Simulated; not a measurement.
# Relaxation of Hf$_{15}$CoO$_{32}$

The calculation used DFT PBEsol, scalar-relativistic, plane waves, PAW. Run with 420 eV cutoff, 2×2×2 k-mesh, shifted by half a step, Gaussian smearing of 0.01 eV, collinear spin.

What was changed: Co on a Hf site (Wyckoff letter a), charge +0, atoms relaxed at the host's cell.

Spin-orbit coupling is left out, which matters for the bands and energies of heavy elements.

In a supercell of 48 atoms the defect feels its periodic images.

Command:

```bash
dft run input.yaml --threads 4 --pin off --max-ram 10240MiB --backend cpu --events-out ev --progress --plain --runs-dir out
```

Input:

```yaml
crystal:
  lattice:
    - [4.8301248088, 4.8301248088, -6.4194329124]
    - [-4.8301248088, 4.8301248088, 6.4194329124]
    - [4.8301248088, -4.8301248088, 6.4194329124]
  atoms:
    - { symbol: Co, position: [0.5, 0.5, 0.0], spin: 3.0 }
    - { symbol: Hf, position: [0.5, 0.75, 0.25] }
    - { symbol: Hf, position: [0.5, 0.0, 0.5] }
    - { symbol: Hf, position: [0.5, 0.25, 0.75] }
    - { symbol: Hf, position: [0.0, 0.0, 0.0] }
    - { symbol: Hf, position: [0.0, 0.25, 0.25] }
    - { symbol: Hf, position: [0.0, 0.5, 0.5] }
    - { symbol: Hf, position: [0.0, 0.75, 0.75] }
    - { symbol: Hf, position: [0.5, 0.375, 0.375] }
    - { symbol: Hf, position: [0.5, 0.625, 0.625] }
    - { symbol: Hf, position: [0.5, 0.875, 0.875] }
    - { symbol: Hf, position: [0.5, 0.125, 0.125] }
    - { symbol: Hf, position: [0.0, 0.875, 0.375] }
    - { symbol: Hf, position: [0.0, 0.125, 0.625] }
    - { symbol: Hf, position: [0.0, 0.375, 0.875] }
    - { symbol: Hf, position: [0.0, 0.625, 0.125] }
    - { symbol: O, position: [0.5, 0.5275150483, 0.2224849517] }
    - { symbol: O, position: [0.5, 0.7775150483, 0.4724849517] }
    - { symbol: O, position: [0.5, 0.0275150483, 0.7224849517] }
    - { symbol: O, position: [0.5, 0.2775150483, 0.9724849517] }
    - { symbol: O, position: [1.0, 0.0275150483, 0.2224849517] }
    - { symbol: O, position: [1.0, 0.2775150483, 0.4724849517] }
    - { symbol: O, position: [1.0, 0.5275150483, 0.7224849517] }
    - { symbol: O, position: [1.0, 0.7775150483, 0.9724849517] }
    - { symbol: O, position: [0.3050300965, 0.1525150483, 0.1525150483] }
    - { symbol: O, position: [0.3050300965, 0.4025150483, 0.4025150483] }
    - { symbol: O, position: [0.3050300965, 0.6525150483, 0.6525150483] }
    - { symbol: O, position: [0.3050300965, 0.9025150483, 0.9025150483] }
    - { symbol: O, position: [0.8050300965, 0.6525150483, 0.1525150483] }
    - { symbol: O, position: [0.8050300965, 0.9025150483, 0.4025150483] }
    - { symbol: O, position: [0.8050300965, 0.1525150483, 0.6525150483] }
    - { symbol: O, position: [0.8050300965, 0.4025150483, 0.9025150483] }
    - { symbol: O, position: [0.6949699035, 0.3474849517, 0.3474849517] }
    - { symbol: O, position: [0.6949699035, 0.5974849517, 0.5974849517] }
    - { symbol: O, position: [0.6949699035, 0.8474849517, 0.8474849517] }
    - { symbol: O, position: [0.6949699035, 0.0974849517, 0.0974849517] }
    - { symbol: O, position: [0.1949699035, 0.8474849517, 0.3474849517] }
    - { symbol: O, position: [0.1949699035, 0.0974849517, 0.5974849517] }
    - { symbol: O, position: [0.1949699035, 0.3474849517, 0.8474849517] }
    - { symbol: O, position: [0.1949699035, 0.5974849517, 0.0974849517] }
    - { symbol: O, position: [0.5, 0.2224849517, 0.5275150483] }
    - { symbol: O, position: [0.5, 0.4724849517, 0.7775150483] }
    - { symbol: O, position: [0.5, 0.7224849517, 0.0275150483] }
    - { symbol: O, position: [0.5, 0.9724849517, 0.2775150483] }
    - { symbol: O, position: [1.0, 0.7224849517, 0.5275150483] }
    - { symbol: O, position: [1.0, 0.9724849517, 0.7775150483] }
    - { symbol: O, position: [1.0, 0.2224849517, 0.0275150483] }
    - { symbol: O, position: [1.0, 0.4724849517, 0.2775150483] }
  host:
    lattice:
      - [4.8301248088, 0.0, 0.0]
      - [0.0, 4.8301248088, 0.0]
      - [0.0, 0.0, 3.2097164562]
    atoms:
      - { symbol: Hf, position: [0.0, 0.0, 0.0] }
      - { symbol: Hf, position: [0.5, 0.5, 0.5] }
      - { symbol: O, position: [0.1949699035, 0.8050300965, 0.5] }
      - { symbol: O, position: [0.3050300965, 0.3050300965, 0.0] }
      - { symbol: O, position: [0.6949699035, 0.6949699035, 0.0] }
      - { symbol: O, position: [0.8050300965, 0.1949699035, 0.5] }
basis:
  ecutwfc: 420
  xc_grid: 2
kpoints:
  mp_grid: { grid: [2, 2, 2], shift: [0.5, 0.5, 0.5] }
hamiltonian:
  xc: pbesol
scf:
  occupations: { method: gaussian, width: 0.01 }
output:
  forces: true
  stress: false
  eigenvalues: true
  populations: true
  charged_corrections:
    defect_position: [0.5, 0.5, 0.0]
    epsilon: [[27.3137, 0.0, 0.0], [0.0, 27.3137, 0.0], [0.0, 0.0, 31.239]]
  write_density: true
  write_potential: true
  elf: true
  volumetric_format: npy
magnetization:
  spin_polarized: true
relax:
  adjacent_minimum: "off"
  f_tol: 0.025
  max_steps: 45
```

F is the free energy.

Steps:

| step | F − F(1) (eV) | largest force component (eV/Å) |
| --- | --- | --- |
| 1 | 0.0000 | 0.704 |
| 2 | -0.2204 | 0.336 |
| 3 | -0.2692 | 0.170 |
| 4 | -0.2731 | 0.075 |
| 5 | -0.2761 | 0.057 |
| 6 | -0.2758 | 0.053 |
| 7 | -0.2776 | 0.009 |

Relaxed structure:

```cif
data_structure
_symmetry_space_group_name_H-M 'P 1'
_symmetry_Int_Tables_number 1
_cell_length_a 9.3739
_cell_length_b 9.3739
_cell_length_c 9.3739
_cell_angle_alpha 93.557
_cell_angle_beta 117.968
_cell_angle_gamma 117.968
_cell_volume 599.06
loop_
_atom_site_label
_atom_site_type_symbol
_atom_site_fract_x
_atom_site_fract_y
_atom_site_fract_z
_atom_site_occupancy
Co1 Co 0.50000 0.50000 0.00000 1
Hf1 Hf 0.50000 0.74605 0.24605 1
Hf2 Hf 0.50000 0.00000 0.50000 1
Hf3 Hf 0.50000 0.25395 0.75395 1
Hf4 Hf 0.00000 0.00000 0.00000 1
Hf5 Hf 0.00000 0.25000 0.25000 1
Hf6 Hf 0.00000 0.50000 0.50000 1
Hf7 Hf 0.00000 0.75000 0.75000 1
Hf8 Hf 0.50000 0.37447 0.37421 1
Hf9 Hf 0.50000 0.62553 0.62579 1
Hf10 Hf 0.50000 0.87421 0.87447 1
Hf11 Hf 0.50000 0.12579 0.12553 1
Hf12 Hf 0.99427 0.87112 0.37112 1
Hf13 Hf 0.00573 0.12888 0.62888 1
Hf14 Hf 0.00573 0.37685 0.87685 1
Hf15 Hf 0.99427 0.62315 0.12315 1
O1 O 0.50000 0.52172 0.21289 1
O2 O 0.50000 0.77620 0.47053 1
O3 O 0.50000 0.02947 0.72380 1
O4 O 0.50000 0.28711 0.97828 1
O5 O 0.99815 0.02687 0.22157 1
O6 O 0.00185 0.27843 0.47313 1
O7 O 0.00185 0.52872 0.72342 1
O8 O 0.99815 0.77658 0.97128 1
O9 O 0.30488 0.15018 0.15470 1
O10 O 0.30582 0.40291 0.40291 1
O11 O 0.30488 0.65470 0.65018 1
O12 O 0.30582 0.90291 0.90291 1
O13 O 0.79898 0.64949 0.14949 1
O14 O 0.80428 0.90244 0.40244 1
O15 O 0.80692 0.15346 0.65346 1
O16 O 0.80428 0.40183 0.90183 1
O17 O 0.69512 0.34530 0.34982 1
O18 O 0.69418 0.59709 0.59709 1
O19 O 0.69512 0.84982 0.84530 1
O20 O 0.69418 0.09709 0.09709 1
O21 O 0.19308 0.84654 0.34654 1
O22 O 0.19572 0.09756 0.59756 1
O23 O 0.20102 0.35051 0.85051 1
O24 O 0.19572 0.59817 0.09817 1
O25 O 0.50000 0.22380 0.52947 1
O26 O 0.50000 0.47828 0.78711 1
O27 O 0.50000 0.71289 0.02172 1
O28 O 0.50000 0.97053 0.27620 1
O29 O 0.99815 0.72157 0.52687 1
O30 O 0.00185 0.97313 0.77843 1
O31 O 0.00185 0.22342 0.02872 1
O32 O 0.99815 0.47128 0.27658 1
```

The run converged. The run took 6.1 min on 4 threads of AMD EPYC 7B13 (Zen 3), on a shared host, peak memory 3.9 GiB.